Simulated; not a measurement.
A calculation with the unnamed code. Plane-wave DFT: natural occupations of the f shells on orthogonalised atomic orbitals at the end of the run, rising, by spin; atoms or cell relaxed as the task says.

```
cell
1.0
     3.9630    0.0000    3.9544
     3.9630    0.0000   -3.9544
     1.9815    8.2244    0.0000
Fe Gd Si
4 4 8
Direct
  0.5007 0.7507 0.4973
  0.0007 0.2507 0.4973
  0.4993 0.2493 0.5027
  0.9993 0.7493 0.5027
  0.8210 0.0710 0.2162
  0.3210 0.5710 0.2162
  0.1790 0.9290 0.7838
  0.6790 0.4290 0.7838
  0.7183 0.9683 0.6270
  0.2183 0.4683 0.6270
  0.2817 0.0317 0.3730
  0.7817 0.5317 0.3730
  0.6438 0.8938 0.9247
  0.1438 0.3938 0.9247
  0.3562 0.1062 0.0753
  0.8562 0.6062 0.0753
```

Starting moments (μB): Gd number 1 7.63, Gd number 2 7.63, Gd number 3 7.63, Gd number 4 7.63; others 0.

| quantity | value |
| --- | --- |
| cell charge | 0 e |
| spin | collinear |
| scf start | atoms |
| lower state search | off |
| functional | PBEsol |
| wave cutoff | 420 eV |
| k mesh | 4, 4, 4 |
| k shift | 0, 0, 0 mesh steps |
| gaussian smearing | 0.05 eV |
| task | single point |

Results:

```
shell atom  shell element  shell spin  shell occupation 1 (e)  shell occupation 2 (e)  shell occupation 3 (e)  shell occupation 4 (e)  shell occupation 5 (e)  shell occupation 6 (e)  shell occupation 7 (e)
         5             Gd          up                       1                       1                       1                       1                       1                       1                       1
         5             Gd        down                    0.01                    0.01                    0.02                    0.02                    0.02                    0.02                    0.02
         6             Gd          up                       1                       1                       1                       1                       1                       1                       1
         6             Gd        down                    0.01                    0.01                    0.02                    0.02                    0.02                    0.02                    0.02
         7             Gd          up                       1                       1                       1                       1                       1                       1                       1
         7             Gd        down                    0.01                    0.01                    0.02                    0.02                    0.02                    0.02                    0.02
         8             Gd          up                       1                       1                       1                       1                       1                       1                       1
         8             Gd        down                    0.01                    0.01                    0.02                    0.02                    0.02                    0.02                    0.02
```

Caveats: Gd without a U keeps its half-filled shell, but its 4f levels lie too near the Fermi level; occupations loosely converged; open f or d shells may hold a state above the lowest.

Cost: the PBEsol single point behind this (16 atoms in its input) took 34 s of wall time on 8 threads of Arm Neoverse V1, with a peak memory of 2.2 GiB. The command was `dft run input.yaml --threads 8 --pin off --max-ram 14336MiB --backend cpu --events-out ev --progress --plain --runs-dir out`. The host was shared, and the program was a development build.
